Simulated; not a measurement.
# KHF₂ (I4/mcm): the band gap by level of theory

All numbers come from an electronic-structure code. No spin polarisation and no zero-point or thermal motion.

The cell is KHF₂ (started from an entry of an open crystallographic database) with hydrogen sites as listed; cell and atoms were relaxed with r2SCAN. Space group I4/mcm (No. 140), tetragonal; conventional cell a = 5.612 Å, c = 6.729 Å, 13.25 Å³ an atom. K is surrounded by 8 F at 2.74 Å; H is surrounded by 2 F at 1.14 Å; F is surrounded by 1 H at 1.14 Å and 4 K at 2.74 Å.

```cif
data_structure
_symmetry_space_group_name_H-M 'I4/mcm'
_symmetry_Int_Tables_number 140
_cell_length_a 5.6120
_cell_length_b 5.6120
_cell_length_c 6.7291
_cell_angle_alpha 90.000
_cell_angle_beta 90.000
_cell_angle_gamma 90.000
_cell_volume 211.93
loop_
_atom_site_label
_atom_site_type_symbol
_atom_site_symmetry_multiplicity
_atom_site_Wyckoff_symbol
_atom_site_fract_x
_atom_site_fract_y
_atom_site_fract_z
_atom_site_occupancy
K1 K 4 a 0.00000 0.00000 0.25000 1
H1 H 4 d 0.00000 0.50000 0.00000 1
F1 F 8 h 0.14341 0.64341 0.00000 1
```

Relaxed lattice by functional, symmetry kept:
```
functional  k mesh  a (Å)  c (Å)  volume (Å³/atom)
       PBE   6×6×6  5.750  6.926             14.31
    r2SCAN   6×6×6  5.612  6.729             13.25
```

Band edges at fixed r2SCAN geometry:
```tsv
level	k mesh	gap (eV)	kind	edges	least direct gap (eV)
PBE	6×6×6	7.26	indirect	M → Γ	7.31
r2SCAN	6×6×6	8.00	indirect	M → Γ	8.05
HSE06	4×4×4	9.40	direct	Γ	9.40
PBE0	4×4×4	10.18	direct	Γ	10.18
```
PBE: smearing of 0.02 eV; the others have fixed occupations.
Wave cutoffs: 420 eV, 500 eV (r2SCAN).

With HSE06 the gap is 9.40 eV and direct, at Γ.

r2SCAN covers 35 % of the step from PBE to HSE06. The levels disagree on the kind of gap: direct with HSE06, PBE0; indirect with PBE, r2SCAN.

r2SCAN (ground state on 6×6×6): The electronic dielectric tensor ε∞ is 1.90 along x and y, 1.84 along z. Born charges, averaged over directions: K +1.16, H +0.92, F -1.04 e.

The meshes of the hybrids are coarse, so their gaps aren't converged to the digits shown.

Run times: 7 timed runs behind this (inputs of 8 atoms) took 4 to 99 s of wall time each (median 19 s), on 2 threads of AMD EPYC 7R13 (Zen 3), plus one NVIDIA H100 GPU for 2 of the runs. Among them: PBE band structure, 4 s on 2 threads; r2SCAN single point, 5.3 s on 2 threads; PBE relaxation, 14 s on 2 threads; r2SCAN relaxation, 19 s on 2 threads; PBE0 single point, 30 s on one NVIDIA H100 GPU, with 2 threads; HSE06 single point, 69 s on one NVIDIA H100 GPU, with 2 threads. Each time covers all that its run computed. The hosts were shared with other jobs. The program was a development build.
